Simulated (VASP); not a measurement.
# In2Pt (Fm-3m) in VASP: notebook, part 2 of 2

VASP 6.6.1. The steps go on from the part before.

### Step 3. Electric field gradients, PBE

File INCAR:

```
ALGO = Normal ; EDIFF = 1E-8
ENCUT = 520 ; GGA = PE
ISIF = 2 ; ISMEAR = -1
LASPH = T ; LCHARG = F
LEFG = T ; LREAL = F
LWAVE = F ; NBANDS = 25
NELM = 100 ; PREC = Accurate
SIGMA = 0.03
```

File KPOINTS:

```
k-points
0
Gamma
  11 11 11
```

File POSCAR:

```
In2Pt
1.0
    0.0000000000      3.1820000000      3.1820000000
    3.1820000000      0.0000000000      3.1820000000
    3.1820000000      3.1820000000      0.0000000000
In Pt
2 1
Direct
    0.2500000000      0.2500000000      0.2500000000
    0.7500000000      0.7500000000      0.7500000000
    0.0000000000      0.0000000000      0.0000000000
```

Potentials or basis: VASP PAW PBE potentials, release 64 (In_d, Pt).

The run is started by

```console
cat potpaw_PBE.64/In_d/POTCAR potpaw_PBE.64/Pt/POTCAR > POTCAR
mpirun -np 1 vasp_std > vasp.out
```

OUTCAR:

```text
EDIFF = 1E-8
   ENCUT = 520
   GGA = PE
   ISIF = 2
   ISMEAR = -1
   LASPH = T
   LREAL = F
   NELM = 100
   PREC = Accurate

 ion  position               nearest neighbor table
   1  0.250  0.250  0.250-   3 2.76   3 2.76   3 2.76   3 2.76   2 3.18   2 3.18   2 3.18   2 3.18
                             2 3.18   2 3.18
   2  0.750  0.750  0.750-   3 2.76   3 2.76   3 2.76   3 2.76   1 3.18   1 3.18   1 3.18   1 3.18
                             1 3.18   1 3.18
   3  0.000  0.000  0.000-   2 2.76   2 2.76   2 2.76   1 2.76   1 2.76   1 2.76   2 2.76   1 2.76

  LATTYP: Found a face centered cubic cell.
 ALAT       =     6.3640000000

  Lattice vectors:

 A1 = (   0.0000000000,   3.1820000000,   3.1820000000)
 A2 = (   3.1820000000,   0.0000000000,   3.1820000000)
 A3 = (   3.1820000000,   3.1820000000,   0.0000000000)

Analysis of symmetry for initial positions (statically):
=====================================================================
 Subroutine PRICEL returns:
 Original cell was already a primitive cell.

 Routine SETGRP: Setting up the symmetry group for a
 face centered cubic supercell.

 Subroutine GETGRP returns: Found 48 space group operations
 (whereof 48 operations were pure point group operations)
 out of a pool of 48 trial point group operations.

The static configuration has the point symmetry O_h .

Analysis of symmetry for dynamics (positions and initial velocities):
=====================================================================
 Subroutine PRICEL returns:
 Original cell was already a primitive cell.

 Routine SETGRP: Setting up the symmetry group for a
 face centered cubic supercell.

[... 169 lines left out ...]
      6      -5.6680      2.00000
[... 661 lines left out ...]
     24      15.6137      0.00000
     25      15.9543      0.00000

 [... further k-points ...]

------------------------ aborting loop because EDIFF is reached ----------------------------------------

  FORCE on cell =-STRESS in cart. coord.  units (eV):
  Direction    XX          YY          ZZ          XY          YZ          ZX
  --------------------------------------------------------------------------------------
  -------------------------------------------------------------------------------------
  Total        2.2577666      2.2577666      2.2577666      0.0000000      0.0000000      0.0000000
  in kB       56.1382806     56.1382806     56.1382806      0.0000000      0.0000000      0.0000000
  external PRESSURE =      56.1382806 kB  Pullay stress =       0.0000000 kB

 VOLUME and BASIS-vectors are now :
 -----------------------------------------------------------------------------
  energy-cutoff  :      520.00
  volume of cell :       64.44
      direct lattice vectors                 reciprocal lattice vectors
     0.000000000  3.182000000  3.182000000    -0.157133878  0.157133878  0.157133878
     3.182000000  0.000000000  3.182000000     0.157133878 -0.157133878  0.157133878
     3.182000000  3.182000000  0.000000000     0.157133878  0.157133878 -0.157133878

 POSITION                                       TOTAL-FORCE (eV/Angst)
 -----------------------------------------------------------------------------------
      1.59100      1.59100      1.59100        -0.000000     -0.000000     -0.000000
      4.77300      4.77300      4.77300         0.000000      0.000000      0.000000
      0.00000      0.00000      0.00000        -0.000000      0.000000     -0.000000
 -----------------------------------------------------------------------------------
    total drift:                                0.000000      0.000000      0.000000

  FREE ENERGIE OF THE ION-ELECTRON SYSTEM (eV)
  ---------------------------------------------------
  free  energy   TOTEN  =       -12.5818167824 eV

  energy  without entropy=      -12.5780971719  energy(sigma->0) =      -12.57995698

 Electric field gradients (V/A^2)
---------------------------------------------------------------------
 ion       V_xx      V_yy      V_zz      V_xy      V_xz      V_yz
---------------------------------------------------------------------
   1      -0.000    -0.000     0.000    -0.001    -0.001    -0.001
   2      -0.000    -0.000     0.000    -0.001    -0.001    -0.001
   3       0.000     0.000     0.000    -0.000    -0.000    -0.000
---------------------------------------------------------------------

 Electric field gradients after diagonalization (V/A^2)
 (convention: |V_zz| > |V_xx| > |V_yy|)
----------------------------------------------------------------------
 ion       V_xx      V_yy      V_zz     asymmetry (V_yy - V_xx)/ V_zz
----------------------------------------------------------------------
   1       0.001     0.001    -0.002       0.000
   2       0.001     0.001    -0.002       0.000
   3       0.000     0.000    -0.001       0.000
----------------------------------------------------------------------

           NMR quadrupolar parameters

 Cq : quadrupolar parameter    Cq=e*Q*V_zz/h
 eta: asymmetry parameters     (V_yy - V_xx)/ V_zz
 Q  : nuclear electric quadrupole moment in mb (millibarn)
----------------------------------------------------------------------
 ion       Cq(MHz)       eta       Q (mb)
----------------------------------------------------------------------
   1      -0.000       0.000       1.000
   2      -0.000       0.000       1.000
   3      -0.000       0.000       1.000
----------------------------------------------------------------------
```

OSZICAR:

```text
N       E                     dE             d eps       ncg     rms          rms(c)
DAV:   1     0.322913404409E+03    0.32291E+03   -0.17614E+04  2856   0.196E+03
DAV:   2     0.157368660958E+02   -0.30718E+03   -0.29483E+03  2866   0.440E+02
DAV:   3    -0.120339908560E+02   -0.27771E+02   -0.27229E+02  3424   0.145E+02
DAV:   4    -0.128557568607E+02   -0.82177E+00   -0.81970E+00  3302   0.255E+01
DAV:   5    -0.128975362464E+02   -0.41779E-01   -0.41777E-01  4369   0.510E+00    0.820E+00
DAV:   6    -0.126546896210E+02    0.24285E+00   -0.51195E-01  3355   0.775E+00    0.374E+00
DAV:   7    -0.125923688160E+02    0.62321E-01   -0.86997E-02  3954   0.455E+00    0.166E+00
DAV:   8    -0.125817070982E+02    0.10662E-01   -0.32835E-02  3447   0.136E+00    0.380E-01
DAV:   9    -0.125816284873E+02    0.78611E-04   -0.38103E-03  3562   0.871E-01    0.102E-01
DAV:  10    -0.125817743213E+02   -0.14583E-03   -0.22413E-04  3115   0.184E-01    0.403E-02
DAV:  11    -0.125818124741E+02   -0.38153E-04   -0.41649E-05  3376   0.441E-02    0.644E-03
DAV:  12    -0.125818166588E+02   -0.41847E-05   -0.49791E-06  3355   0.124E-02    0.423E-03
DAV:  13    -0.125818168046E+02   -0.14575E-06   -0.84655E-07  3115   0.463E-03    0.853E-04
DAV:  14    -0.125818167481E+02    0.56436E-07   -0.64734E-08  3039   0.149E-03    0.240E-04
DAV:  15    -0.125818167895E+02   -0.41360E-07   -0.36958E-09  2301   0.632E-04    0.386E-05
DAV:  16    -0.125818167824E+02    0.70982E-08   -0.94532E-10  1602   0.353E-04
   1 F= -.12581817E+02 E0= -.12579957E+02  d E =-.371961E-02
```

stdout:

```text
POSCAR found type information on POSCAR InPt
 POSCAR found :  2 types and       3 ions
 scaLAPACK will be used
 LDA part: xc-table for (Slater+PW92), standard interpolation
 POSCAR, INCAR and KPOINTS ok, starting setup
 FFT: planning ... GRIDC
 FFT: planning ... GRID_SOFT
 FFT: planning ... GRID
 WAVECAR not read
 entering main loop
ion   1

ion   2

ion   3
```

Wall time 79 s (1 thread of Intel Xeon Platinum 8488C (Sapphire Rapids), shared host); peak memory 0.24 GiB.

What came out:

| Quantity | Value |
| --- | --- |
| Free energy | -12.5818 eV |
| Pressure | 5.6 GPa |
| Band gap on the k mesh | none (metal or under the smearing width) |

Levels at points of the mesh, in eV from the Fermi level:
| k point | band 15 | band 16 | band 17 | band 18 | band 19 | band 20 | band 21 | band 22 |
| --- | --- | --- | --- | --- | --- | --- | --- | --- |
| (0.00, 0.00, 0.00) | -2.82 | -2.82 | 1.10 | 4.50 | 4.50 | 4.50 | 4.80 | 4.80 |

Electric field gradients, principal values (V/Å²):
| atom | Vxx | Vyy | Vzz |
| --- | --- | --- | --- |
| 1 In | 0.001 | 0.001 | -0.002 |
| 2 In | 0.001 | 0.001 | -0.002 |
| 3 Pt | 0.000 | 0.000 | -0.001 |

Spin-orbit coupling is left out, which matters for the levels of Pt.
